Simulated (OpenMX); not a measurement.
# RbCl under changes of volume

One of the cells (31.098 Å³/atom); the others are scaled copies at fixed shape and fractional positions:

```
Rb Cl
1.0
     3.96204    0.00000    0.00000
     0.00000    3.96204    0.00000
     0.00000    0.00000    3.96204
Rb Cl
1 1
Direct
  0.00000 0.00000 0.00000
  0.50000 0.50000 0.50000
```

Measurements of this composition are mostly on another form, of space group No. 225.

* Program: OpenMX 3.8.5
* Functional: PBE
* Potentials or basis: OpenMX 2013 PBE set, Rb11.0-s3p2d2, Cl7.0-s2p2d1f1, fixed grid of 40 × 40 × 40 points
* k mesh: 7 × 7 × 7
* Occupations: fermi-dirac, width 0.05 eV
* Spin: no spin polarisation

```tsv
volume (Å³/atom)	energy over the lowest point (meV/atom)	gap on the mesh (eV)
28.658	?	?
29.268	17.18	5.31
29.878	10.57	5.19
31.098	2.42	4.97
31.707	0.61	4.88
32.317	0.00	4.78
```

Problem. What does the run at 28.658 Å³/atom give?

Solution. Energy over the lowest point 26.08 meV/atom; gap on the mesh 5.43 eV.

Worked out: A Birch-Murnaghan fit of order 3 (a polynomial in V^(-2/3)) to the other rows has its minimum at 32.31 Å³/atom with B0 = V·E''(V) = 15.8 GPa and B' = 4.8. It gives 25.78 meV/atom at 28.658 Å³/atom, against the run's 26.08. A straight line through the other rows of the gap, of slope -5.33 eV per unit of ln V, extrapolates to 5.42 eV, against the run's 5.43.

Energies are extrapolated to zero smearing.

Caveats: an odd mesh through Γ misses points on the zone boundary, where band edges often lie; the basis of atomic orbitals isn't converged, which shifts pressures, moduli and gaps. Spin-orbit coupling on Rb is left out.

Run times: 6 timed runs behind this (PBE single point; inputs of 2 atoms) took 2.3 to 2.9 min of wall time each (median 2.5 min), on one thread of Arm Neoverse V1. Launch command: `openmx RbCl.dat -nt 1 > RbCl.std`. The hosts were shared with other jobs, which can slow a run.
